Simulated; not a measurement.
Runs of the program on TiPd2. It takes space group I4/mmm (No. 139, tetragonal). Conventional cell: a = 3.275 Å, b = 3.275 Å, c = 8.776 Å, α = 90.00°, β = 90.00°, γ = 90.00°. Pd (site symmetry 4mm) is surrounded by 5 Ti at 2.69 to 3.01 Å and 5 Pd at 2.75 to 2.83 Å. Around Ti (site symmetry 4/mmm) lie 10 Pd at 2.69 to 3.01 Å. The cell comes from a database or a generator and needn't be the stable form of this composition.

```csv
level,gap on the mesh (eV),pressure (GPa),relaxed volume (Å³/atom)
PBE,none,0.0,15.59
BLYP,none,0.0,(b)
PBEsol,none,0.0,14.91
LDA,none,0.0,(a)
revPBE,none,0.0,15.88
```

Alike in all rows: task relaxation of cell and atoms; potentials or basis built-in PAW; no spin polarisation; cell relaxed; k mesh 11 × 11 × 11; cutoff (eV) 420; smearing fermi-dirac 0.05 eV.

**Question.** Estimate the missing entries.

**Answer.** (a) 14.49; (b) 16.38.

Caveats: the plane-wave basis is chosen anew once the cell has moved, so the energies of steps on either side of that aren't comparable; the PAW data sets come from PBE, with cores solved anew for the run's functional, which leaves a small shift of forces and pressure (some runs).

A k mesh can miss the band edges, and the runs leave out spin-orbit coupling on Pd.

A gap of «none» marks a metal or a gap under the smearing width.

Wall time of the runs with 3 atoms in the input: PBE cell relaxation, 22 s; LDA cell relaxation, 28 s; revPBE cell relaxation, 28 s; PBEsol cell relaxation, 29 s; BLYP cell relaxation, 33 s. They ran on 2 threads of Arm Neoverse V1. Each time covers all that its run computed. The hosts were shared, and the program was a development build.
